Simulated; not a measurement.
SnCl2: stable or not

The structure comes from a generated guess, relaxed at this level; another structure or a mixture of phases may lie lower.

Computed with an electronic-structure code, DFT PBE, scalar-relativistic, plane waves, PAW. The final run on the 6-atom cell used 420 eV, a Γ-centred 4×4×8 mesh, 0.02 eV smearing and no spin polarisation.

```
Sn Cl
1.0
     6.81767    0.00000    0.00000
     0.00000    6.81767    0.00000
     0.00000    0.00000    4.04667
Sn Cl
2 4
Direct
  0.00000 0.00000 0.50000
  0.50000 0.50000 0.50000
  0.26044 0.76044 0.16251
  0.73956 0.23956 0.16251
  0.76044 0.73956 0.83749
  0.23956 0.26044 0.83749
```

The zero of energy is the elements' standard structures at the same level (Cl₂ as a molecule); no fitted shifts are applied. The references include grey tin.

Problem. These tests were run: energy against the elements; phonons on a 1×1×2 q mesh. What do they show?

Solution.

| test | result |
| --- | --- |
| energy against the elements | −0.922 eV/atom |
| phonons on a 1×1×2 q mesh | imaginary modes down to 93i cm⁻¹ |

It fails one test: phonons on a 1×1×2 q mesh. So it isn't even a local minimum.

No dispersion correction is applied, so the spacing and binding between layers, chains or molecules are poorly described. The run for the phonons used a 4×4×8 k mesh. Another cell of SnCl2 relaxed alike, in Pnma (a cell as deposited in COD), lies 125 meV/atom lower, so this cell isn't the stable form at this level.

Wall-clock times, where recorded: PBE single point (6 atoms), 6.7 s; PBE cell relaxation (3 runs, 6 to 12 atoms), 38 to 83 s each; PBE phonon run, 7.2 min. They ran on one thread of Intel Xeon Platinum 8488C (Sapphire Rapids). Launch command: `dft run input.yaml --threads 1 --pin off --max-ram 2560MiB --backend cpu --events-out ev --progress --plain --runs-dir out`. This isn't a like-for-like benchmark. The hosts were shared, and the program was a development build.
